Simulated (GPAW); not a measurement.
Here is a GPAW 26.7.0 calculation.

run.py

```python
from ase.dft.bandgap import bandgap
from ase.io import read, write
from ase.units import Bohr, GPa
from gpaw import GPAW, PW
from gpaw.elf import elf_from_dft_calculation

atoms = read('POSCAR')

calc = GPAW(mode=PW(800),
            xc='PBE',
            kpts={'size': (8, 8, 8), 'gamma': True},
            occupations={'name': 'methfessel-paxton', 'order': 0, 'width': 0.02},
            nbands=31,
            convergence={'density': 1e-05, 'energy': 1e-05},
            maxiter=150,
            txt='gpaw.txt')
atoms.calc = calc
energy = atoms.get_potential_energy()
forces = atoms.get_forces()
stress = atoms.get_stress()
calc.write('gs.gpw')
write('result.traj', atoms)
print(f'Energy: {energy:.6f} eV')
print('Forces (eV/A):')
print(forces.round(4))
print('Stress (GPa):', (stress / GPa).round(3))
print('Fermi level:', round(calc.get_fermi_level(), 4), 'eV')
print(f'Gap: {bandgap(calc)[0]:.4f} eV, direct: {bandgap(calc, direct=True)[0]:.4f} eV')

# fields on the real-space grid
write('density.cube', atoms, data=calc.get_pseudo_density() * Bohr**3)
write('potential.cube', atoms, data=calc.get_electrostatic_potential())
write('elf.cube', atoms, data=elf_from_dft_calculation(calc).data)
```

Contents of POSCAR:

```
C3N4
1.0
    3.4567650000      0.0000000000      0.0000000000
    0.0000000000      3.4567650000      0.0000000000
    0.0000000000      0.0000000000      3.4567650000
N C
4 3
Direct
    0.7543130000      0.2456870000      0.2456870000
    0.2456870000      0.7543130000      0.2456870000
    0.7543130000      0.7543130000      0.7543130000
    0.2456870000      0.2456870000      0.7543130000
    0.0000000000      0.5000000000      0.0000000000
    0.5000000000      0.0000000000      0.0000000000
    0.0000000000      0.0000000000      0.5000000000
```

Potentials or basis: GPAW PAW data sets (gpaw-data 1.2.1), pw.

Launch:

```sh
$ OMP_NUM_THREADS=1 python run.py
```

Question: Estimate the largest force.

Answer: 0.008 eV/Å.

Question: What does it give for the band gap on the k mesh?

Answer: 2.52 eV, direct.

Forces in eV/Å, atoms in the order of the input:
```
N   -0.005  0.005  0.005
N    0.005 -0.005  0.005
N   -0.005 -0.005 -0.005
N    0.005  0.005 -0.005
C    0.000  0.000  0.000
C    0.000  0.000  0.000
C    0.000  0.000  0.000
```

A k mesh can miss the band edges.

Run time: the PBE single point behind this (7 atoms in its input) needed 47 s of wall time on one thread of Arm Neoverse V1. The host was shared, so the time is rough.
